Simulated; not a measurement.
Hf8HS24: course of a relaxation

These are results of an electronic-structure code, DFT PBEsol, scalar-relativistic, plane waves, PAW, not measurements. Settings: 420 eV cutoff, 2×2×2 k-mesh, shifted by half a step, Gaussian smearing of 0.01 eV, no spin polarisation.

What was changed: H interstitial, charge -1, atoms relaxed at the host's cell.

Spin-orbit coupling is left out, which matters for the bands and energies of heavy elements.

In a supercell of 33 atoms the defect feels its periodic images, and the cell reads as a metal on the mesh, so a level in the gap can't be told from a carrier in the bands.

Spin polarisation was left out.

Command:

```bash
dft run input.yaml --threads 4 --pin off --max-ram 10240MiB --backend cpu --events-out ev --progress --plain --runs-dir out
```

Input:

```yaml
crystal:
  lattice:
    - [5.0389386892, -7.1360084117, 0.0177601485]
    - [5.0389386892, 7.1360084117, 0.0177601485]
    - [-1.1521078819, 0.0, 9.0059162221]
  atoms:
    - { symbol: Hf, position: [0.9536181326, 0.338684225, 0.6553769649] }
    - { symbol: Hf, position: [0.6977746148, 0.5847899567, 0.6584964535] }
    - { symbol: Hf, position: [0.4519291356, 0.8305180265, 0.6584573203] }
    - { symbol: Hf, position: [0.2059906664, 0.0865203291, 0.6554757597] }
    - { symbol: Hf, position: [0.292063082, 0.4248835386, 0.3494878431] }
    - { symbol: Hf, position: [0.0419462767, 0.6754012898, 0.3469611463] }
    - { symbol: Hf, position: [0.7913982727, 0.9242219035, 0.3491390158] }
    - { symbol: Hf, position: [0.5425188835, 0.1747414021, 0.3467718985] }
    - { symbol: S, position: [0.2514652694, 0.6332163058, 0.1766665823] }
    - { symbol: S, position: [0.0004608431, 0.8849603656, 0.1765118163] }
    - { symbol: S, position: [0.7536799496, 0.1332676128, 0.1756503787] }
    - { symbol: S, position: [0.5000242498, 0.3840244768, 0.1762201801] }
    - { symbol: S, position: [0.9514914471, 0.0885729349, 0.8056665313] }
    - { symbol: S, position: [0.747804931, 0.3772932408, 0.8306594908] }
    - { symbol: S, position: [0.4687413656, 0.6016223677, 0.8176865674] }
    - { symbol: S, position: [0.2440769475, 0.8804969298, 0.8300614501] }
    - { symbol: S, position: [0.0520410415, 0.184803775, 0.4501047835] }
    - { symbol: S, position: [0.8032822221, 0.4378001194, 0.4494282243] }
    - { symbol: S, position: [0.5529608169, 0.6857522808, 0.4486830448] }
    - { symbol: S, position: [0.3049442762, 0.9361237102, 0.4494173152] }
    - { symbol: S, position: [0.1885590621, 0.5749075014, 0.5522216831] }
    - { symbol: S, position: [0.9410366041, 0.8219516931, 0.5534667973] }
    - { symbol: S, position: [0.6889060417, 0.0738407974, 0.5533502692] }
    - { symbol: S, position: [0.442192838, 0.321470712, 0.5521309325] }
    - { symbol: S, position: [0.2151411679, 0.3479829485, 0.8115070183] }
    - { symbol: S, position: [0.9502470808, 0.5863462689, 0.8237883203] }
    - { symbol: S, position: [0.7047631067, 0.8376251403, 0.8263789534] }
    - { symbol: S, position: [0.4537001477, 0.0830325187, 0.8237702728] }
    - { symbol: S, position: [0.0424880445, 0.4268164468, 0.1764152242] }
    - { symbol: S, position: [0.7934180893, 0.677197599, 0.1773254614] }
    - { symbol: S, position: [0.5446652238, 0.926391445, 0.1768457573] }
    - { symbol: S, position: [0.2927998702, 0.1767782005, 0.1775676489] }
    - { symbol: H, position: [1.0002697419, 0.131446226, 0.9552345539] }
  host:
    lattice:
      - [5.0389386892, 0.0, 0.0177601485]
      - [0.0, 3.5680042058, 0.0]
      - [-1.1521078819, 0.0, 9.0059162221]
    atoms:
      - { symbol: Hf, position: [0.2838760505, 0.75, 0.652632909] }
      - { symbol: Hf, position: [0.7161239495, 0.25, 0.347367091] }
      - { symbol: S, position: [0.8856724312, 0.75, 0.1765573061] }
      - { symbol: S, position: [0.1143275688, 0.25, 0.8234426939] }
      - { symbol: S, position: [0.2381557473, 0.25, 0.4466707252] }
      - { symbol: S, position: [0.7618442527, 0.75, 0.5533292748] }
      - { symbol: S, position: [0.5294644247, 0.25, 0.823746507] }
      - { symbol: S, position: [0.4705355753, 0.75, 0.176253493] }
total_charge: -1
basis:
  ecutwfc: 420
  xc_grid: 2
kpoints:
  mp_grid: { grid: [2, 2, 2], shift: [0.5, 0.5, 0.5] }
hamiltonian:
  xc: pbesol
scf:
  occupations: { method: gaussian, width: 0.01 }
output:
  forces: true
  stress: false
  eigenvalues: true
  charged_corrections:
    defect_position: [0.875, 0.25, 0.975]
    epsilon: [[10.6802, 0.0, 0.0204], [0.0, 15.9023, 0.0], [0.0204, 0.0, 5.9803]]
  write_density: true
  write_potential: true
  elf: true
  volumetric_format: npy
relax:
  adjacent_minimum: "off"
  f_tol: 0.025
  max_steps: 45
```

F is the free energy.

At step 8 the energy rises: a step can overshoot before the optimiser corrects it.

Steps:

| step | F − F(1) (eV) | largest force component (eV/Å) |
| --- | --- | --- |
| 1 | 0.0000 | 0.344 |
| 2 | -0.0352 | 0.439 |
| 3 | -0.1110 | 0.643 |
| 4 | -0.1760 | 0.317 |
| 5 | -0.2201 | 0.231 |
| 6 | -0.2214 | 1.403 |
| 7 | -0.3991 | 0.508 |
| 8 | -0.1007 | 1.002 |
| 9 | -0.5277 | 0.181 |
| 10 | -0.5347 | 0.097 |
| 11 | -0.5374 | 0.028 |
| 12 | -0.5380 | 0.019 |

Relaxed structure:

```xyz
33
Lattice="5.0389 -7.1360 0.0178 5.0389 7.1360 0.0178 -1.1521 0.0000 9.0059" Properties=species:S:1:pos:R:3 pbc="T T T"
Hf    5.7566   -4.3895    5.9164
Hf    5.7038   -0.8091    5.9468
Hf    5.7056    2.7005    5.9442
Hf    0.7189   -0.8533    5.9060
Hf    3.2140    0.9878    3.1123
Hf    3.2189    4.4798    3.0908
Hf    8.2436    0.9881    3.1242
Hf    3.2135   -2.6659    3.0875
S     4.4460    2.7272    1.6848
S     4.2616    6.3115    1.5887
S     4.4456   -4.4152    1.6798
S     4.2530   -0.8289    1.5859
S     4.3282   -6.1856    7.2868
S     4.6971   -2.6508    7.4804
S     4.4534    0.9459    7.3817
S     4.6986    4.5347    7.4822
S     0.6732    0.9368    4.0711
S     5.7372   -2.6010    4.0803
S     5.7267    0.9343    4.0743
S     5.7378    4.5138    4.0842
S     3.2121    2.7593    4.9896
S     8.2472   -0.8474    4.9831
S     3.2053   -4.3890    4.9974
S     3.2109   -0.8632    4.9502
S     1.9026    0.9473    7.3179
S     6.7815   -2.6005    7.4579
S     6.8176    0.9480    7.4674
S     1.7443   -2.6480    7.4416
S     1.9889    2.7230    1.6734
S     7.2154   -0.8319    1.5989
S     7.0215    2.7255    1.6914
S     2.1689   -0.8282    1.5852
H     4.5921   -6.1298    8.6286
```

The run converged. Time: 5.8 min on 4 threads of Arm Neoverse V2, with other jobs on the host, peak memory 2.7 GiB.